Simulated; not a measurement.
The system is SnS2 (Berndtite-2T).

```
Sn S
1.0
     3.63900    0.00000    0.00000
    -1.81950    3.15147    0.00000
     0.00000    0.00000    5.86800
Sn S
1 2
Direct
  0.00000 0.00000 0.00000
  0.66667 0.33333 0.75000
  0.33333 0.66667 0.25000
```

Base run:

```yaml
Program: an electronic-structure code
Functional: r2SCAN
Potentials_or_basis: built-in PAW
Cutoff: "500 eV (not typed: the program's choice for these potentials)"
k_mesh: 8 × 8 × 5
Occupations: fermi-dirac, width 0.05 eV
Spin: no spin polarisation
```

Its results: band gap on the k mesh 1.78 eV, indirect (least direct gap 2.28 eV).

**Question.** The run is repeated on the same cell with these changes: functional from r2SCAN to RPBE; cutoff from 500 eV (not typed: the program's choice for these potentials) to 420 eV (not typed: the program's choice for these potentials); occupations from fermi-dirac, width 0.05 eV to fermi-dirac, width 0.01 eV. What comes out?

**Answer.** Band gap on the k mesh 1.55 eV, indirect (least direct gap 2.03 eV).

Caveats: spin-orbit coupling is left out, which moves the levels of the heavy elements; odd divisions of the mesh miss points on the zone boundary, where band edges often lie, so the gap on the mesh can be too wide (some runs).

A k mesh can miss the band edges.

Of two timed runs behind this (inputs of 3 atoms), the shorter needed 2.3 s of wall time and the longer 5.4 s, on 2 threads of Intel Xeon 6975P-C (Granite Rapids) or Intel Xeon Platinum 8559C (Emerald Rapids). Of these: r2SCAN band structure, 5.4 s. The hosts were shared, and the program was a development build.
